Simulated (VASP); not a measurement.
Runs of VASP 6.6.1 on PdPt. The structure is trigonal, space group R-3m (No. 166). The conventional cell has a = 2.767 Å, b = 2.767 Å, c = 13.681 Å, α = 90.00°, β = 90.00°, γ = 120.00°. Pt (site symmetry -3m) is surrounded by 6 Pt at 2.77 Å and 6 Pd at 2.78 Å. Pd (site symmetry -3m) has 6 Pd at 2.77 Å and 6 Pt at 2.78 Å as nearest neighbours. The cell comes from a database or a generator and needn't be the stable form of this composition.

```tsv
level	potentials or basis	gap on the mesh (eV)	pressure (GPa)	relaxed volume (Å³/atom)
PBEsol	VASP PAW PBE potentials, release 64 (Pt, Pd)	none	0.0	(a)
LDA	VASP PAW LDA potentials, release 64 (Pt, Pd)	none	0.0	14.44
revPBE	VASP PAW PBE potentials, release 64 (Pt, Pd)	none	0.0	15.63
RPBE	VASP PAW PBE potentials, release 64 (Pt, Pd)	none	0.0	15.73
BLYP	VASP PAW PBE potentials, release 64 (Pt, Pd)	none	0.0	(b)
```

Alike in all rows: task relaxation of cell and atoms; no spin polarisation; cell relaxed; k mesh 11 × 11 × 11; cutoff (eV) 600; smearing fermi-dirac 0.05 eV.

Question: Fill in the values left out.

Answer: (a) 14.72; (b) 16.47.

Caveats: the PAW data sets were made with another functional, which shifts forces and pressure a little (some runs).

A k mesh can miss the band edges, and the runs leave out spin-orbit coupling on Pd, Pt.

A gap of «none» marks a metal or a gap under the smearing width.

Runs at the PBE level aren't shown here.

Wall-clock times with 2 atoms in the input: revPBE cell relaxation, 12 min; PBEsol cell relaxation, 12 min; LDA cell relaxation, 16 min; BLYP cell relaxation, 19 min; RPBE cell relaxation, 21 min. They ran on one MPI rank of AMD EPYC 7R43 (Zen 3). Launch command: `mpirun -np 1 vasp_std > vasp.out`. The times give a sense of scale, and aren't a controlled comparison. The hosts were shared with other jobs, which can slow a run.
